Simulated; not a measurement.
Energies and gaps of 3 cells of LaGaO3

3 cells of LaGaO3 were relaxed with r2SCAN. No spin polarisation and no zero-point or thermal motion.

- database R-3c (10 atoms): space group R-3c (No. 167), trigonal; a = 5.531 Å, c = 13.351 Å in the conventional setting, 11.79 Å³ an atom. Around La lie 9 O at 2.43–2.76 Å; around Ga lie 6 O at 1.98 Å; around O lie 2 Ga at 1.98 Å and 3 La at 2.43–2.76 Å.
- database Pm-3m (5 atoms): space group Pm-3m (No. 221), cubic; conventional cell a = 3.878 Å, 11.67 Å³ an atom. Around La lie 12 O at 2.74 Å; around Ga lie 6 O at 1.94 Å; around O lie 2 Ga at 1.94 Å and 4 La at 2.74 Å.
- database Pnma (20 atoms): space group Pnma (No. 62), orthorhombic; conventional cell a = 5.501 Å, b = 7.782 Å, c = 5.522 Å, 11.82 Å³ an atom. Around La lie 12 O at 2.41–3.16 Å; around Ga lie 6 O at 1.98 Å; around O lie 2 Ga at 1.98 Å and 4 La at 2.47–3.16 Å; around O lie 2 Ga at 1.98 Å and 4 La at 2.41–3.12 Å.

Energies are counted from the lowest cell, each relaxed with the functional named (k spacing about 0.3 1/Å); gaps are on the r2SCAN cells (d direct, i indirect).
```json
{"structure": "database R-3c (10 atoms)", "space group": "R-3c", "volume (Å³/atom)": "11.79", "E, r2SCAN (meV/atom)": "1", "E, PBE (meV/atom)": "5", "gap, PBE (eV)": "3.71 i (Γ–S₀ (0.90) → Γ)", "gap, r2SCAN (eV)": "4.44 i (Γ–S₀ (0.91) → Γ)", "gap, HSE06 (eV)": "5.47 i (Γ–S₀ (0.91) → Γ)", "gap, PBE0 (eV)": "6.21 i (Γ–S₀ (0.91) → Γ)"}
{"structure": "database Pm-3m (5 atoms)", "space group": "Pm-3m", "volume (Å³/atom)": "11.67", "E, r2SCAN (meV/atom)": "40", "E, PBE (meV/atom)": "62", "gap, PBE (eV)": "3.42 i (R → Γ)", "gap, r2SCAN (eV)": "3.89 i (R → Γ)", "gap, HSE06 (eV)": "4.73 i (R → Γ)", "gap, PBE0 (eV)": "5.47 i (R → Γ)"}
{"structure": "database Pnma (20 atoms)", "space group": "Pnma", "volume (Å³/atom)": "11.82", "E, r2SCAN (meV/atom)": "0", "E, PBE (meV/atom)": "0", "gap, PBE (eV)": "3.67 i (U → Γ)", "gap, r2SCAN (eV)": "4.39 i (U → Γ)", "gap, HSE06 (eV)": "5.42 i (U → Γ)", "gap, PBE0 (eV)": "6.16 i (U → Γ)"}
```

With r2SCAN the two lowest, database Pnma (20 atoms) and database R-3c (10 atoms), differ by 1 meV an atom, less than the 3 meV that these k meshes can be trusted to. Other structures, not computed here, could lie lower. PBE agrees on the lowest cell.

Against database Pnma (20 atoms) (HSE06 gap 5.42 eV): database R-3c (10 atoms) +0.05 eV at -0.3 % volume; database Pm-3m (5 atoms) -0.69 eV at -1.3 % volume.

The runs are scalar-relativistic, without spin-orbit coupling.

Where an edge lies off the special points, it is a point of the mesh or the k point where a search put PBE's edge or least direct gap, reused for the other functionals, whose own edges may lie a little apart; PBE's own value is read along its path and can be a few hundredths of an eV high.

The meshes of the hybrids are coarse, so their gaps aren't converged to the digits shown.

Cost: 19 timed runs behind this (inputs of 5 to 20 atoms) took 1.3 s to 3.4 min of wall time each (median 21 s), on 2 to 4 threads of AMD EPYC 7R13 (Zen 3) or Arm Neoverse V1, plus one NVIDIA H100 GPU for 8 of the runs. For example: PBE band structure (3 runs), 1.3 to 18 s each on 2 to 4 threads, plus one NVIDIA H100 GPU for one of the runs; PBE relaxation (3 runs), 1.9 to 33 s each on 2 to 4 threads, plus one NVIDIA H100 GPU for one of the runs; r2SCAN relaxation (3 runs), 5.8 to 56 s each on 2 to 4 threads, plus one NVIDIA H100 GPU for one of the runs; PBE0 single point (3 runs), 27 s to 3.4 min each on 2 to 4 threads, plus one NVIDIA H100 GPU for 2 of the runs. This isn't a like-for-like benchmark. The hosts were shared, so the times are rough. The program was a development build.
